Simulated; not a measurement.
# CsS: a single-point run

Aim: a sound single-point run of CsS. The structure is shown as the input types it.

Computed with an electronic-structure code (density functional or hybrid calculation with the settings of its input, plane waves (as first typed), unless a step's input says otherwise).

2 further runs of the same task are left out: 2 that didn't finish.

## Step 1: Starting point

It takes space group Immm (No. 71, orthorhombic). Conventional cell: a = 5.204 Å, b = 7.400 Å, c = 8.947 Å, α = 90.00°, β = 90.00°, γ = 90.00°. Around Cs (site symmetry mm2) lie 6 S at 3.50 to 3.56 Å. S (site symmetry m2m) is surrounded by 1 S at 2.11 Å.

Coordinates:

```cif
data_structure
_symmetry_space_group_name_H-M 'P 1'
_symmetry_Int_Tables_number 1
_cell_length_a 6.3616
_cell_length_b 6.3616
_cell_length_c 6.3616
_cell_angle_alpha 131.714
_cell_angle_beta 108.874
_cell_angle_gamma 90.636
_cell_volume 172.25
loop_
_atom_site_label
_atom_site_type_symbol
_atom_site_fract_x
_atom_site_fract_y
_atom_site_fract_z
_atom_site_occupancy
Cs1 Cs 0.76658 0.26658 0.50000 1
Cs2 Cs 0.23342 0.73342 0.50000 1
S1 S 0.85713 0.00000 0.85713 1
S2 S 0.14287 0.00000 0.14287 1
```

## Step 2: The calculation

The input, input.yaml:

```yaml
crystal:
  lattice:
    - [-2.6019521074, 3.6998678801, 4.473269711]
    - [2.6019521074, -3.6998678801, 4.473269711]
    - [2.6019521074, 3.6998678801, -4.473269711]
  atoms:
    - { symbol: Cs, position: [0.7665821381, 0.2665821381, 0.5] }
    - { symbol: Cs, position: [0.2334178619, 0.7334178619, 0.5] }
    - { symbol: S, position: [0.857130008, 0.0, 0.857130008] }
    - { symbol: S, position: [0.142869992, 0.0, 0.142869992] }
kpoints:
  mp_grid: { grid: [4, 4, 4] }
hamiltonian:
  xc: hse06
scf:
  occupations: { method: fixed }
  n_extra_bands: 5
  max_iter: 69
output:
  forces: true
  stress: true
  eigenvalues: true
basis:
  ecutwfc: 80
```

Command:

```
$ dft run input.yaml --threads 4 --pin off --max-ram 3686MiB --backend cpu --events-out ev --progress --plain --runs-dir out
```

What happens when this is run?

The program finished normally, with warnings (cutoff below recommended, stress exchange threshold loose, stress scf threshold loose). Its log warns: «basis.ecutwfc = 80 eV is below the records' recommended 420 eV ...»

Look at the input: basis.ecutwfc is 80. The cutoff lies far under what these potentials need. The potentials' recommended cutoff is 420 eV.

Run again and compare: delete basis.ecutwfc (the default then holds).

Cost: of two timed runs behind this (inputs of 4 atoms), the shorter needed 6.7 s of wall time and the longer 42 s, on 4 threads (processor not recorded). Of these: HSE06 single point, 42 s. The program was a development build.
